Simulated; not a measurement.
# Relaxation of ZrCl₂

Computed with DFT PBE+D3(BJ), scalar-relativistic, plane waves, PAW. (420 eV cutoff, 9×9×2 k-mesh, Gaussian smearing of 0.02 eV, no spin polarisation)

What was changed: equal strain along all axes, cell held, atoms relaxed: -1.0 %.

Input:

```yaml
crystal:
  lattice:
    - [3.3409710641, 0.0, 0.0]
    - [-1.6704855321, 2.8933658149, 0.0]
    - [0.0, 0.0, 19.1069769236]
  atoms:
    - { symbol: Zr, position: [0.0, 0.0, 0.0001040609] }
    - { symbol: Zr, position: [0.6666666667, 0.3333333333, 0.3334373943] }
    - { symbol: Zr, position: [0.3333333333, 0.6666666667, 0.6667707276] }
    - { symbol: Cl, position: [0.3333333333, 0.6666666667, 0.088805376] }
    - { symbol: Cl, position: [0.0, 0.0, 0.2447572297] }
    - { symbol: Cl, position: [0.0, 0.0, 0.4221387093] }
    - { symbol: Cl, position: [0.6666666667, 0.3333333333, 0.5780905631] }
    - { symbol: Cl, position: [0.6666666667, 0.3333333333, 0.7554720427] }
    - { symbol: Cl, position: [0.3333333333, 0.6666666667, 0.9114238964] }
basis:
  ecutwfc: 420
kpoints:
  mp_grid: { grid: [9, 9, 2] }
hamiltonian:
  xc: pbe
  dispersion: d3bj
scf:
  occupations: { method: gaussian, width: 0.02 }
output:
  forces: true
  stress: true
  eigenvalues: true
relax:
  adjacent_minimum: "off"
  f_tol: 0.008
  max_steps: 40
```

F is the free energy.

Steps:

```tsv
step	F − F(1) (eV)	largest force component (eV/Å)
1	0.0000	0.278
2	-0.0136	0.168
3	-0.0219	0.006
4	-0.0219	0.006
```

Relaxed structure:

```
CELL_PARAMETERS angstrom
3.34097 0.00000 0.00000
-1.67049 2.89337 0.00000
0.00000 0.00000 19.10698
ATOMIC_POSITIONS crystal
Zr 0.00000 0.00000 0.00010
Zr 0.66667 0.33333 0.33344
Zr 0.33333 0.66667 0.66677
Cl 0.33333 0.66667 0.09016
Cl 0.00000 0.00000 0.24340
Cl 0.00000 0.00000 0.42350
Cl 0.66667 0.33333 0.57673
Cl 0.66667 0.33333 0.75683
Cl 0.33333 0.66667 0.91007
```

Symmetry: R3m, No. 160, trigonal system. Conventional cell: a = 3.341 Å, b = 3.341 Å, c = 19.107 Å, α = 90.00°, β = 90.00°, γ = 120.00°. Zr (site symmetry 3m) has 6 Cl at 2.58 Å as nearest neighbours. Around Cl (site symmetry 3m) lie 3 Zr at 2.58 Å. Around Cl (site symmetry 3m) lie 3 Zr at 2.58 Å.

The run converged. The run took roughly 50 core-seconds.